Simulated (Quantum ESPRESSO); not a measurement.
# ZrTiN2 (P4/mmm) in Quantum ESPRESSO: reference runs

Reference runs on ZrTiN2: the cell as given and a disturbed copy.

Everything below comes from runs of Quantum ESPRESSO 7.5. Logs are shortened: lines on timing, memory, paths and dates and some standing lists are left out, and cuts for length are marked.

**1. The crystal as given**

Symmetry: P4/mmm, No. 123, tetragonal system. The conventional cell has a = 3.159 Å, b = 3.159 Å, c = 4.460 Å, α = 90.00°, β = 90.00°, γ = 90.00°. Zr (site symmetry 4/mmm) is surrounded by 6 N at 2.23 Å. Around Ti (site symmetry 4/mmm) lie 6 N at 2.23 Å. N (site symmetry 4/mmm) is surrounded by 2 Ti at 2.23 Å and 4 Zr at 2.23 Å. N (site symmetry 4/mmm) has 2 Zr at 2.23 Å and 4 Ti at 2.23 Å as nearest neighbours.

The cell comes from a database or a generator and needn't be the stable form of this composition.

**2. Single point, PBE**

Input file pw.in:

```
&CONTROL
  calculation = 'scf'
  prefix = 'pwscf'
  outdir = './tmp'
  pseudo_dir = './pseudo'
  tprnfor = .true.
  tstress = .true.
  disk_io = 'nowf'
/
&SYSTEM
  ibrav = 0
  nat = 4
  ntyp = 3
  ecutwfc = 60
  ecutrho = 480
  nbnd = 25
  occupations = 'smearing'
  smearing = 'fd'
  degauss = 0.00367493
/
&ELECTRONS
  conv_thr = 8d-10
  electron_maxstep = 120
  mixing_beta = 0.5
/
ATOMIC_SPECIES
Zr    91.2240 Zr_pbe_v1.uspp.F.UPF
Ti    47.8670 ti_pbe_v1.4.uspp.F.UPF
N     14.0070 N.pbe-n-radius_5.UPF
CELL_PARAMETERS angstrom
   3.1587430000    0.0000000000    0.0000000000
   0.0000000000    3.1587430000    0.0000000000
   0.0000000000    0.0000000000    4.4596630000
ATOMIC_POSITIONS crystal
Zr     0.0000000000    0.0000000000    0.0000000000
Ti     0.5000000000    0.5000000000    0.5000000000
N      0.5000000000    0.5000000000    0.0000000000
N      0.0000000000    0.0000000000    0.5000000000
K_POINTS automatic
8 8 6 0 0 0
```

Potentials or basis: SSSP 1.3 efficiency PBE.

The run is started by

```
> OMP_NUM_THREADS=1 pw.x -in pw.in > pw.out
```

pw.out:

```text
This program is part of the open-source Quantum ESPRESSO suite
     for quantum simulation of materials; please cite
[... 9 lines left out ...]
     --------------------
     sticks:   dense  smooth     PW     G-vecs:    dense   smooth      PW
     Sum        1361     673    213                53211    18801    3227

     Using Slab Decomposition

     bravais-lattice index     =            0
     lattice parameter (alat)  =       5.9692  a.u.
     unit-cell volume          =     300.2806 (a.u.)^3
     number of atoms/cell      =            4
     number of atomic types    =            3
     number of electrons       =        34.00
     number of Kohn-Sham states=           25
     kinetic-energy cutoff     =      60.0000  Ry
     charge density cutoff     =     480.0000  Ry
     scf convergence threshold =      8.0E-10
     mixing beta               =       0.5000
     number of iterations used =            8  plain     mixing
     Exchange-correlation= PBE
                           (   1   4   3   4   0   0   0)

     celldm(1)=   5.969159  celldm(2)=   0.000000  celldm(3)=   0.000000
     celldm(4)=   0.000000  celldm(5)=   0.000000  celldm(6)=   0.000000

     crystal axes: (cart. coord. in units of alat)
               a(1) = (   1.000000   0.000000   0.000000 )
               a(2) = (   0.000000   1.000000   0.000000 )
               a(3) = (   0.000000   0.000000   1.411847 )

     reciprocal axes: (cart. coord. in units 2 pi/alat)
               b(1) = (  1.000000  0.000000  0.000000 )
               b(2) = (  0.000000  1.000000  0.000000 )
               b(3) = (  0.000000  0.000000  0.708292 )

     PseudoPot. # 1 for Zr read from file:
     Zr_pbe_v1.uspp.F.UPF
     Pseudo is Ultrasoft + core correction, Zval = 12.0
     Generated by new atomic code, or converted to UPF format
     Using radial grid of  887 points,  6 beta functions with:
                l(1) =   0
                l(2) =   0
                l(3) =   1
                l(4) =   1
                l(5) =   2
                l(6) =   2
     Q(r) pseudized with  6 coefficients,  rinner =    1.200   1.200   1.200
                                                       1.200   1.200

     PseudoPot. # 2 for Ti read from file:
     ti_pbe_v1.4.uspp.F.UPF
     Pseudo is Ultrasoft + core correction, Zval = 12.0
     Generated by new atomic code, or converted to UPF format
     Using radial grid of  851 points,  6 beta functions with:
                l(1) =   0
                l(2) =   0
                l(3) =   1
                l(4) =   1
                l(5) =   2
                l(6) =   2
     Q(r) pseudized with  6 coefficients,  rinner =    1.000   1.000   1.000
                                                       1.000   1.000

     PseudoPot. # 3 for N  read from file:
     N.pbe-n-radius_5.UPF
     Pseudo is Ultrasoft + core correction, Zval =  5.0
     Generated using "atomic" code by A. Dal Corso  v.5.1
     Using radial grid of 1085 points,  4 beta functions with:
                l(1) =   0
                l(2) =   0
                l(3) =   1
                l(4) =   1
     Q(r) pseudized with 0 coefficients

     atomic species   valence    mass     pseudopotential
     Zr               12.00    91.22400     Zr( 1.00)
     Ti               12.00    47.86700     Ti( 1.00)
     N                 5.00    14.00700     N ( 1.00)

     16 Sym. Ops., with inversion, found

   Cartesian axes

     site n.     atom                  positions (alat units)
         1        Zr     tau(   1) = (   0.0000000   0.0000000   0.0000000  )
         2        Ti     tau(   2) = (   0.5000000   0.5000000   0.7059237  )
         3        N      tau(   3) = (   0.5000000   0.5000000   0.0000000  )
         4        N      tau(   4) = (   0.0000000   0.0000000   0.7059237  )

     number of k points=    60  Fermi-Dirac smearing, width (Ry)=  0.0037
                       cart. coord. in units 2pi/alat
        k(    1) = (   0.0000000   0.0000000   0.0000000), wk =   0.0052083
        k(    2) = (   0.0000000   0.0000000   0.1180486), wk =   0.0104167
        k(    3) = (   0.0000000   0.0000000   0.2360973), wk =   0.0104167
        k(    4) = (   0.0000000   0.0000000  -0.3541459), wk =   0.0052083
        k(    5) = (   0.0000000   0.1250000   0.0000000), wk =   0.0208333
        k(    6) = (   0.0000000   0.1250000   0.1180486), wk =   0.0416667
[... 52 lines left out ...]
        k(   59) = (  -0.5000000  -0.5000000   0.2360973), wk =   0.0104167
        k(   60) = (  -0.5000000  -0.5000000  -0.3541459), wk =   0.0052083

     Dense  grid:    53211 G-vectors     FFT dimensions: (  45,  45,  60)

     Smooth grid:    18801 G-vectors     FFT dimensions: (  30,  30,  45)

     Check: negative core charge=   -0.000005

     Initial potential from superposition of free atoms

     starting charge      32.9978, renormalised to      34.0000

     negative rho (up, down):  6.309E-02 0.000E+00
     Starting wfcs are   31 randomized atomic wfcs

     Self-consistent Calculation

     iteration #  1     ecut=    60.00 Ry     beta= 0.50
     Davidson diagonalization with overlap
     ethr =  1.00E-02,  avg # of iterations =  2.4

     negative rho (up, down):  6.274E-02 0.000E+00

     total energy              =    -258.86693556 Ry
     estimated scf accuracy    <       1.05722959 Ry

     iteration #  2     ecut=    60.00 Ry     beta= 0.50
     Davidson diagonalization with overlap
     ethr =  3.11E-03,  avg # of iterations =  3.6

     negative rho (up, down):  6.295E-02 0.000E+00

     total energy              =    -259.11652790 Ry
     estimated scf accuracy    <       0.78502070 Ry
[... 73 lines left out ...]
     iteration # 11     ecut=    60.00 Ry     beta= 0.50
     Davidson diagonalization with overlap
     ethr =  1.10E-10,  avg # of iterations =  3.0

     negative rho (up, down):  6.381E-02 0.000E+00

     total energy              =    -259.27636543 Ry
     estimated scf accuracy    <          1.3E-09 Ry

     iteration # 12     ecut=    60.00 Ry     beta= 0.50
     Davidson diagonalization with overlap
     ethr =  3.94E-12,  avg # of iterations =  4.2

     negative rho (up, down):  6.381E-02 0.000E+00

     End of self-consistent calculation

          k = 0.0000 0.0000 0.0000 (  2397 PWs)   bands (ev):

   -41.0420 -32.4071 -17.3227 -17.2252 -17.2252 -10.6092 -10.2695 -10.2695
     0.4838   1.3602  11.8674  13.7777  13.7945  13.7945  14.5771  14.5771
    14.6347  16.4069  16.4069  16.4440  17.5616  17.7132  19.9314  20.3260
    20.3260

          k = 0.0000 0.0000 0.1180 (  2393 PWs)   bands (ev):

   -41.0419 -32.4072 -17.3225 -17.2248 -17.2248 -10.6380 -10.2699 -10.2699
     0.6461   1.4470  11.5542  13.5131  13.7423  13.7423  13.9097  14.2805
    14.2805  16.2077  16.9007  16.9007  17.5980  18.4390  19.8739  20.3645
    20.3645

          k = 0.0000 0.0000 0.2361 (  2361 PWs)   bands (ev):

   -41.0417 -32.4073 -17.3222 -17.2241 -17.2241 -10.6948 -10.2706 -10.2706
     0.9820   1.6418  11.0272  11.9367  13.6401  13.6401  13.8894  13.8894
    14.2835  15.6370  17.6762  17.7575  17.7575  19.0978  19.7538  20.3736
    20.3736
[... 101 lines left out ...]
   -41.0253 -32.3413 -17.4252 -17.3002 -17.1985 -11.1050 -10.5630 -10.1593
     2.0666   2.5582   9.9742   9.9969  11.3097  11.7949  12.1036  12.3819
    17.6630  17.9273  18.2139  18.9425  19.4974  20.0660  20.3145  21.4706
    22.5921

          k = 0.0000-0.5000 0.2361 (  2358 PWs)   bands (ev):

   -41.0252 -32.3407 -17.4298 -17.3100 -17.1983 -11.0879 -10.5894 -10.1578
     2.4637   2.7179   9.3068   9.6935  11.2061  11.5578  11.8721  11.9348
    18.0199  18.2165  18.2965  19.6312  20.0259  20.4083  21.0600  21.5912
    22.3530

          k = 0.0000-0.5000-0.3541 (  2340 PWs)   bands (ev):

   -41.0251 -32.3404 -17.4321 -17.3149 -17.1982 -11.0794 -10.6024 -10.1570
     2.6865   2.8037   9.0180   9.4975  11.1567  11.2070  11.8429  11.8558
    18.2059  18.3276  18.5063  20.2737  20.4505  20.4719  21.5376  21.6970
    21.8007

          k = 0.1250 0.1250 0.0000 (  2371 PWs)   bands (ev):

   -41.0371 -32.3881 -17.3149 -17.2524 -17.2485 -10.5916 -10.4082 -10.3589
     0.8529   1.6109  11.8019  12.4392  12.5550  12.8371  14.0641  14.1553
    15.6995  15.9309  17.3239  17.4697  17.8106  18.7420  19.9629  20.2048
    20.8177

          k = 0.1250 0.1250 0.1180 (  2363 PWs)   bands (ev):

   -41.0371 -32.3881 -17.3161 -17.2527 -17.2480 -10.6166 -10.4054 -10.3594
     1.0196   1.6921  11.4051  12.3650  12.5753  12.7568  13.3401  13.7028
    15.7546  16.4840  17.3034  17.4160  18.1768  19.2749  20.0789  20.2083
    20.8370
[... 80 lines left out ...]
   -41.0229 -32.3320 -17.4190 -17.2972 -17.2260 -11.0703 -10.5531 -10.2672
     2.0289   2.3287  10.1822  10.3327  11.5531  11.9944  12.1053  12.5101
    17.0394  17.2468  18.3366  19.2063  19.6986  20.0113  20.4721  21.0047
    22.6843

          k = 0.1250-0.5000 0.2361 (  2356 PWs)   bands (ev):

   -41.0228 -32.3315 -17.4228 -17.3064 -17.2255 -11.0561 -10.5816 -10.2664
     2.4227   2.4850   9.5182  10.0499  11.4499  11.6504  11.9240  11.9909
    17.5954  17.8061  18.3829  19.6362  19.7529  20.5748  20.8321  21.1929
    23.4252

          k = 0.1250-0.5000-0.3541 (  2368 PWs)   bands (ev):

   -41.0228 -32.3312 -17.4246 -17.3110 -17.2252 -11.0490 -10.5956 -10.2661
     2.5685   2.6427   9.2369   9.8394  11.3459  11.4076  11.7911  11.9227
    17.9714  18.3313  18.3892  19.3678  20.1412  20.6134  21.3064  21.3279
    22.7265

          k = 0.2500 0.2500 0.0000 (  2360 PWs)   bands (ev):

   -41.0255 -32.3424 -17.3124 -17.3047 -17.2976 -10.6619 -10.5697 -10.5461
     1.4318   1.8925  10.9622  11.7529  11.8400  11.9832  13.6925  13.8188
    14.9497  17.6286  17.6969  18.1224  19.3041  19.5115  19.5215  20.0553
    21.3647

          k = 0.2500 0.2500 0.1180 (  2367 PWs)   bands (ev):

   -41.0254 -32.3422 -17.3136 -17.3041 -17.3005 -10.6573 -10.5706 -10.5648
     1.5922   1.9813  10.8752  11.0877  11.9663  12.1296  13.1049  13.2021
    15.7107  17.7176  17.7247  18.4098  19.2238  19.6462  19.9848  20.0414
    21.5793
[... 52 lines left out ...]
   -41.0173 -32.3097 -17.4043 -17.2922 -17.2894 -10.9845 -10.5301 -10.5185
     1.8147   1.9371  10.7016  11.1516  11.9882  12.1906  12.6097  12.8799
    16.0360  16.1407  18.5228  19.3200  19.6620  19.9020  20.2313  21.0254
    22.6350

          k = 0.2500-0.5000 0.2361 (  2352 PWs)   bands (ev):

   -41.0172 -32.3091 -17.4058 -17.2978 -17.2905 -10.9774 -10.5628 -10.5202
     1.9660   2.3237  10.1031  10.9152  11.6845  11.9219  12.1344  12.3056
    16.9217  17.0489  18.5481  19.1948  19.6361  20.3527  20.4461  21.0715
    23.2613

          k = 0.2500-0.5000-0.3541 (  2352 PWs)   bands (ev):

   -41.0172 -32.3089 -17.4066 -17.3014 -17.2901 -10.9738 -10.5791 -10.5209
     2.0459   2.5379   9.8400  10.6472  11.6245  11.7552  11.9546  12.0702
    17.5980  17.9099  18.5341  18.5942  19.3808  20.5217  20.7905  21.0819
    23.1630

          k = 0.3750 0.3750 0.0000 (  2362 PWs)   bands (ev):

   -41.0140 -32.2968 -17.3647 -17.3609 -17.2825 -10.8181 -10.7740 -10.4964
     1.4026   1.6927  11.2751  11.8254  12.3781  12.6431  13.7730  13.8626
    14.1384  15.7255  18.3949  18.6277  19.4334  19.9257  19.9806  21.2363
    21.5803

          k = 0.3750 0.3750 0.1180 (  2348 PWs)   bands (ev):

   -41.0140 -32.2966 -17.3647 -17.3601 -17.2857 -10.8166 -10.7754 -10.5153
     1.4785   1.8637  11.1130  11.7487  11.8767  12.7243  13.0850  13.2321
    15.1747  15.9538  18.6270  18.7713  19.6358  19.8422  19.9086  21.2330
    22.1197
[... 24 lines left out ...]
   -41.0116 -32.2872 -17.3895 -17.3566 -17.2826 -10.8959 -10.7611 -10.5051
     1.3443   1.8447  11.3602  11.6393  12.4394  12.6467  13.1586  13.3835
    15.2476  15.2953  18.6994  19.0523  19.2559  19.8284  19.8855  21.6867
    22.3994

          k = 0.3750-0.5000 0.2361 (  2354 PWs)   bands (ev):

   -41.0115 -32.2867 -17.3887 -17.3551 -17.2888 -10.8961 -10.7637 -10.5435
     1.4933   2.2249  10.9001  11.5142  11.8488  12.1576  12.5522  12.6040
    16.5027  16.5433  18.7060  19.0031  19.3380  19.7051  19.8604  21.7055
    22.7067

          k = 0.3750-0.5000-0.3541 (  2360 PWs)   bands (ev):

   -41.0115 -32.2864 -17.3884 -17.3544 -17.2919 -10.8962 -10.7650 -10.5625
     1.5714   2.4340  10.6712  11.3832  11.4448  12.0192  12.3206  12.4246
    17.4210  17.5265  18.4056  18.6037  18.8356  19.6524  20.2078  21.7112
    22.6859

          k =-0.5000-0.5000 0.0000 (  2324 PWs)   bands (ev):

   -41.0093 -32.2780 -17.3842 -17.3842 -17.2769 -10.8567 -10.8567 -10.4746
     1.0882   1.6321  11.8144  11.8144  13.3186  13.8385  13.8385  13.9006
    13.9006  14.2644  18.3780  18.7639  18.9194  19.9584  19.9584  21.5742
    22.4258

          k =-0.5000-0.5000 0.1180 (  2340 PWs)   bands (ev):

   -41.0093 -32.2778 -17.3833 -17.3833 -17.2796 -10.8584 -10.8584 -10.4951
     1.1594   1.8063  11.7038  11.7038  12.8192  13.0802  13.0802  13.4969
    15.0448  15.0448  18.7648  18.8603  19.0267  19.7944  19.7944  22.0469
    22.2474

          k =-0.5000-0.5000 0.2361 (  2364 PWs)   bands (ev):

   -41.0092 -32.2773 -17.3817 -17.3817 -17.2852 -10.8617 -10.8617 -10.5356
     1.3080   2.1840  11.4773  11.4773  12.0016  12.2313  12.7006  12.7006
    16.4208  16.4208  18.7664  19.1254  19.2231  19.2231  19.6112  22.0523
    22.4295

          k =-0.5000-0.5000-0.3541 (  2352 PWs)   bands (ev):

   -41.0092 -32.2771 -17.3808 -17.3808 -17.2880 -10.8633 -10.8633 -10.5556
     1.3857   2.3912  11.3674  11.3674  11.6463  11.6658  12.5964  12.5964
    17.4022  17.4022  18.5417  18.5417  18.7673  19.1544  19.9217  22.0550
    22.3874

     the Fermi energy is    16.8730 ev

!    total energy              =    -259.27636543 Ry
     estimated scf accuracy    <          2.8E-10 Ry
     smearing contrib. (-TS)   =      -0.00158537 Ry
     internal energy E=F+TS    =    -259.27478006 Ry

     The total energy is F=E-TS. E is the sum of the following terms:
     one-electron contribution =     -35.18934300 Ry
     hartree contribution      =      37.54448662 Ry
     xc contribution           =     -46.95319180 Ry
     ewald contribution        =    -214.67673188 Ry

     convergence has been achieved in  12 iterations

     negative rho (up, down):  6.381E-02 0.000E+00

     Forces acting on atoms (cartesian axes, Ry/au):

     atom    1 type  1   force =     0.00000000    0.00000000    0.00000000
     atom    2 type  2   force =     0.00000000    0.00000000    0.00000000
     atom    3 type  3   force =     0.00000000    0.00000000    0.00000000
     atom    4 type  3   force =     0.00000000    0.00000000    0.00000000

     Total force =     0.000000     Total SCF correction =     0.000000

     Computing stress (Cartesian axis) and pressure

     negative rho (up, down):  6.381E-02 0.000E+00
          total   stress  (Ry/bohr**3)                   (kbar)     P=      -30.74
  -0.00022196   0.00000000   0.00000000          -32.65        0.00        0.00
   0.00000000  -0.00022196   0.00000000            0.00      -32.65        0.00
   0.00000000   0.00000000  -0.00018295            0.00        0.00      -26.91

=------------------------------------------------------------------------------=
   JOB DONE.
=------------------------------------------------------------------------------=
```

Run time: 62 s. Hardware: 1 thread of Arm Neoverse V2, shared host; peak memory 0.28 GiB.

Results:

```
Free energy            : -3527.6347 eV
Pressure               : -3.1 GPa
Band gap on the k mesh : none (metal or under the smearing width)
```

[end of part 1 of 2]
